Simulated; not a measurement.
TiSe: equation of state with PBE

The system is TiSe.

```
Se Ti
1.0
     3.55900    0.00000    0.00000
    -1.77950    3.08218    0.00000
     0.00000    0.00000    6.22000
Se Ti
2 2
Direct
  0.66667 0.33333 0.75000
  0.33333 0.66667 0.25000
  0.00000 0.00000 0.50000
  0.00000 0.00000 0.00000
```

```json
{"Program": "unnamed code", "Task": "equation of state", "Functional": "PBE", "Potentials or basis": "built-in PAW", "Cutoff": "420 eV", "Density cutoff": "1680 eV", "k mesh": "9 × 9 × 5", "Occupations": "fermi-dirac, width 0.05 eV", "Spin": "no spin polarisation"}
```

```
Equilibrium volume                        : 17.73 Å³/atom
Bulk modulus at fixed shape and positions : 109 GPa
Pressure derivative of the bulk modulus   : 4.5
```

Energy against volume, from the lowest point:
| volume (Å³/atom) | energy (meV/atom) |
| --- | --- |
| 16.034 | 66.34 |
| 16.375 | 40.72 |
| 16.716 | 21.93 |
| 17.058 | 9.28 |
| 17.399 | 2.16 |
| 17.740 | 0.00 |
| 18.081 | 2.31 |

All runs of the series together: 17 s on 2 threads of Arm Neoverse V1, with other jobs on the host.

Caveat: the cell was scaled at fixed shape and fractional positions, which overstates the stiffness of a crystal with free parameters, most of all of layers and chains.
